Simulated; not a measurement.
# Bi2TeSe2 (single layer cut from the bulk crystal) (one layer): bands on a dense mesh

Is Bi2TeSe2 (single layer cut from the bulk crystal) (one layer) a metal, and what do its states look like over the zone? Levels and slopes are computed on a dense mesh; the geometry is as given.

Method: DFT PBE, spin-orbit coupling, plane waves, PAW; levels and slopes on a dense k mesh at the converged density.

### Step 1. The structure to begin with

It takes space group P-3m1 (No. 164, trigonal). The conventional cell has a = 4.183 Å, b = 4.183 Å, c = 20.094 Å, α = 90.00°, β = 90.00°, γ = 120.00°. Bi (site symmetry 3m) is surrounded by 3 Se at 2.93 Å and 3 Te at 3.06 Å. Te (site symmetry -3m) has 6 Bi at 3.06 Å as nearest neighbours. Se (site symmetry 3m) is surrounded by 3 Bi at 2.93 Å.

Structure file:

```
Bi Te Se
1.0
     4.18300    0.00000    0.00000
    -2.09150    3.62259    0.00000
     0.00000    0.00000   20.09389
Bi Te Se
2 1 2
Direct
  0.33333 0.66667 0.59386
  0.66667 0.33333 0.40614
  0.00000 0.00000 0.50000
  0.33333 0.66667 0.32348
  0.66667 0.33333 0.67652
```

The structure comes from the Crystallography Open Database and is not relaxed.

### Step 2. Self-consistency and the dense mesh

Contents of input.yaml:

```yaml
crystal:
  lattice:
    - [4.18300248, 0.0, 0.0]
    - [-2.09150124, 3.62258642, 0.0]
    - [0.0, 0.0, 20.09388583]
  atoms:
    - { symbol: Bi, position: [0.33333333, 0.66666667, 0.59385642] }
    - { symbol: Bi, position: [0.66666667, 0.33333333, 0.40614358] }
    - { symbol: Te, position: [0.0, 0.0, 0.5] }
    - { symbol: Se, position: [0.33333333, 0.66666667, 0.32348148] }
    - { symbol: Se, position: [0.66666667, 0.33333333, 0.67651852] }
basis:
  ecutwfc: 420
kpoints:
  mp_grid: { grid: [18, 18, 1] }
hamiltonian:
  xc: pbe
scf:
  occupations: { method: gaussian, width: 0.05 }
output:
  forces: true
  eigenvalues: true
  eigenstates:
    nscf_kmesh: { grid: [30, 30, 1] }
    top_band: c12
    de_dk: true
    localisation: true
checkpoint:
  write: ck
  compress: false
  write_wavefunctions: false
  write_every: 100000
magnetization:
  noncollinear: true
  spin_orbit: true
```

The run is started by

```bash
> dft run input.yaml --threads 2 --pin off --max-ram 5120MiB --backend cpu --events-out ev --progress --plain --runs-dir out
```

Q: Predict the outcome of this session. Wanted: gap; valence top; conduction bottom.

The runs gave:

| quantity | value |
| --- | --- |
| gap | 0.36 eV, indirect |
| valence top | twelve equivalent maxima away from the named points and lines, principal masses 0.49 and 4.99 mₑ |
| conduction bottom | one minimum at Γ, mass 0.15 mₑ in all directions |

In words: The gap is indirect, 0.36 eV at this level of theory, which underestimates gaps. Forces reach 1.9 eV/Å in this unrelaxed cell, so it is far from equilibrium and the bands are not those of the real compound.

Timing: the run behind this (5 atoms in its input) took 4.5 min of wall time on 2 threads of Intel Xeon 6975P-C (Granite Rapids), with a peak memory of 2.7 GiB. The host was shared with other jobs. The program was a development build.
